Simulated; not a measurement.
Crystal: ZrO2.

```xyz
12
Lattice="5.1487 0.0000 0.0000 0.0000 5.2023 0.0000 -0.8478 0.0000 5.2552" Properties=species:S:1:pos:R:3 pbc="T T T"
Zr    0.8210    2.3946    3.7259
Zr    3.0560    4.9958    4.1568
Zr    3.4799    2.8077    1.5293
Zr    1.2449    0.2065    1.0983
O    -0.3601    0.8766    4.4474
O     4.2372    3.4777    3.4353
O     4.6611    4.3257    0.8077
O     0.0637    1.7246    1.8199
O     1.4816    3.8710    5.1459
O     2.3954    1.2699    2.7369
O     2.8193    1.3313    0.1093
O     1.9055    3.9324    2.5183
```

Base run:

- Program: an electronic-structure code
- Functional: PBE
- Potentials or basis: JTH PAW
- Cutoff: 1380 eV (not typed: the program's choice for these potentials)
- k mesh: 5 × 5 × 5
- Occupations: fermi-dirac, width 0.05 eV
- Spin: no spin polarisation

Its results: band gap on the k mesh 3.69 eV, indirect (least direct gap 3.74 eV); pressure 4.6 GPa; largest force 0.138 eV/Å.

Question: The run is repeated on the same cell with these changes: potentials or basis from JTH PAW to built-in PAW; cutoff from 1380 eV (not typed: the program's choice for these potentials) to 420 eV (not typed: the program's choice for these potentials); k mesh from 5 × 5 × 5 to 3 × 3 × 3. What comes out?

Answer: Band gap on the k mesh 3.77 eV, indirect (least direct gap 3.87 eV); pressure 4.9 GPa; largest force 0.140 eV/Å.

Caveats: odd divisions of the mesh miss points on the zone boundary, where band edges often lie, so the gap on the mesh can be too wide (some runs).

Wall time of the runs with 12 atoms in the input: PBE single point, 2.7 s; PBE band structure, 2.8 min. They ran on 2 threads of Arm Neoverse V1. Launch command: `dft run input.yaml --threads 2 --pin off --max-ram 5120MiB --backend cpu --events-out ev --progress --plain --runs-dir out`. The times give a sense of scale, and aren't a controlled comparison. The hosts were shared, and the program was a development build.
